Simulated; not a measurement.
A first try at a Berry-phase polarisation of LaZnPO, space group P4/nmm, using the Python package of the program (0.2.0).

Input file `laznpo.xyz`:
```text
8
Lattice="4.045602 0.0 0.0 0.0 4.045602 0.0 0.0 0.0 8.958775" Properties=species:S:1:pos:R:3 pbc="T T T"
La    0.00000000    2.02280100    7.71557475
La    2.02280100    0.00000000    1.24320025
Zn    0.00000000    0.00000000    4.47938750
Zn    2.02280100    2.02280100    4.47938750
P     2.02280100    0.00000000    5.94796365
P     0.00000000    2.02280100    3.01081135
O     2.02280100    2.02280100    0.00000000
O     0.00000000    0.00000000    0.00000000
```

`berry.py`
```python
# -*- coding: utf-8 -*-
"""Berry-phase polarisation of LaZnPO, and a Born charge from a small shift."""

import dft as az
import numpy as np

xtal = az.Crystal.from_extxyz("laznpo.xyz")

def polarisation(structure):
    return (
        structure.calculation()
        .functional("pbe")
        .basis(-550)
        .kpoints(5, 5, 2)
        .occupations("fixed")
        .polarization()
        .run()
        .polarization()
    )


vectors = np.array(xtal.lattice.vectors)
shifted = xtal.move(1, to=np.array(xtal.sites[1].position) + 0.01 * np.linalg.inv(vectors)[2])
before, after = polarisation(xtal), polarisation(shifted)
for label, p in (("as typed", before), ("shifted", after)):
    print(label, "reduced polarisation:", [round(axis.reduced, 4) for axis in p.axes], "modulo", p.modulus)
# take the change on the nearest branch, then turn it into a dipole per cell
change = np.array([b.reduced - a.reduced for a, b in zip(before.axes, after.axes)])
change -= before.modulus * np.round(change / before.modulus)
dipole = change @ vectors
print("dipole change (e A):", np.round(dipole, 4) + 0.0)
print("column of the Born charge of", xtal.sites[1].symbol, "for a shift along z:", np.round(dipole / 0.01, 2) + 0.0)
```

```console
$ python berry.py
Traceback (most recent call last):
  File "berry.py", line 24, in <module>
    before, after = polarisation(xtal), polarisation(shifted)
                    ~~~~~~~~~~~~^^^^^^
  File "berry.py", line 17, in polarisation
    .run()
     ~~~^^
  ...
dft.RefusalError: invalid value for `basis.ecutwfc`: must be finite and > 0; got -550 eV
```
(Library frames cut from the traceback.)

What is wrong, and how is it mended?

The fault: the cutoff is negative. Mended:

Script `berry.py`:
```python
# -*- coding: utf-8 -*-
"""Berry-phase polarisation of LaZnPO, and a Born charge from a small shift."""

import dft as az
import numpy as np

xtal = az.Crystal.from_extxyz("laznpo.xyz")

def polarisation(structure):
    return (
        structure.calculation()
        .functional("pbe")
        .basis(550)
        .kpoints(5, 5, 2)
        .occupations("fixed")
        .polarization()
        .run()
        .polarization()
    )


vectors = np.array(xtal.lattice.vectors)
shifted = xtal.move(1, to=np.array(xtal.sites[1].position) + 0.01 * np.linalg.inv(vectors)[2])
before, after = polarisation(xtal), polarisation(shifted)
for label, p in (("as typed", before), ("shifted", after)):
    print(label, "reduced polarisation:", [round(axis.reduced, 4) for axis in p.axes], "modulo", p.modulus)
# take the change on the nearest branch, then turn it into a dipole per cell
change = np.array([b.reduced - a.reduced for a, b in zip(before.axes, after.axes)])
change -= before.modulus * np.round(change / before.modulus)
dipole = change @ vectors
print("dipole change (e A):", np.round(dipole, 4) + 0.0)
print("column of the Born charge of", xtal.sites[1].symbol, "for a shift along z:", np.round(dipole / 0.01, 2) + 0.0)
```

After the fix:

```console
$ python berry.py
as typed reduced polarisation: [18.0, 18.0, 28.0] modulo 1
shifted reduced polarisation: [18.0, 16.0, 28.0058] modulo 1
dipole change (e A): [0.     0.     0.0517]
column of the Born charge of La for a shift along z: [0.   0.   5.17]
```

Notes:
- This cell is a computed structure, which may not be the phase found in nature.
- Polarisation is defined up to a quantum, so only the change along a continuous path has meaning.
- Timing: 65 s on 1 thread of Arm Neoverse V2, on a shared host, peak memory 0.58 GiB.

(A comment or docstring line of the script was reworded after the run, the code is as it ran; lines on the test bed's own set-up are left out of the output.)
